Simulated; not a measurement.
Runs of the program on RbFe2As2. Symmetry: I4/mmm, No. 139, tetragonal system. The conventional cell has a = 3.638 Å, b = 3.638 Å, c = 15.423 Å, α = 90.00°, β = 90.00°, γ = 90.00°. Rb (site symmetry 4/mmm) is surrounded by 8 As at 3.46 Å and 4 Rb at 3.64 Å. As (site symmetry 4mm) is surrounded by 4 Fe at 2.38 Å. Fe (site symmetry -4m2) is surrounded by 4 As at 2.38 Å and 4 Fe at 2.57 Å. The cell is a database's computed one.

```tsv
task	level	spin	k mesh	gap on the mesh (eV)	pressure (GPa)	moment (μB)	largest force (eV/Å)
projected density of states	PBEsol	collinear, ferromagnetic start	10 × 10 × 10	none	-4.1	2.18	0.93
single point	PBE	non-collinear, random start	7 × 7 × 7	none	0.1	2.26	0.51
single point	PBE	off	10 × 10 × 10	none	-1.5	-	(a)
projected density of states	LDA	collinear, ferromagnetic start	10 × 10 × 10	none	-7.5	1.81	(b)
single point	PBE	collinear, ferrimagnetic start	10 × 10 × 10	none	0.1	2.31	0.46
```

Alike in all rows: potentials or basis built-in PAW; cell as given; cutoff (eV) 420; smearing fermi-dirac 0.05 eV.

Task: Estimate the missing entries.

Result: (a) 1.19; (b) 1.48.

Caveats: the PAW data sets come from PBE, with cores solved anew for the run's functional, which leaves a small shift of forces and pressure (some runs); the density of states is complete only up to the lowest level of the last band computed (some runs); the starting moments weren't kept (some runs); forces of over 1 eV/Å show positions far from the minimum, so gaps and moduli don't describe the material at rest (some runs).

A k mesh can miss the band edges, and the runs leave out spin-orbit coupling on As, Rb.

A gap of «none» marks a metal or a gap under the smearing width.

Timing: 5 timed runs behind this (inputs of 5 atoms) needed 14 s to 2.5 min of wall time each (median 2.1 min), on 2 threads of Arm Neoverse V1 or Intel Xeon Platinum 8259CL (Skylake/Cascade Lake). Launch command: `dft run input.yaml --threads 2 --pin off --max-ram 5632MiB --backend cpu --events-out ev --progress --plain --runs-dir out`. The hosts were shared, and the program was a development build.
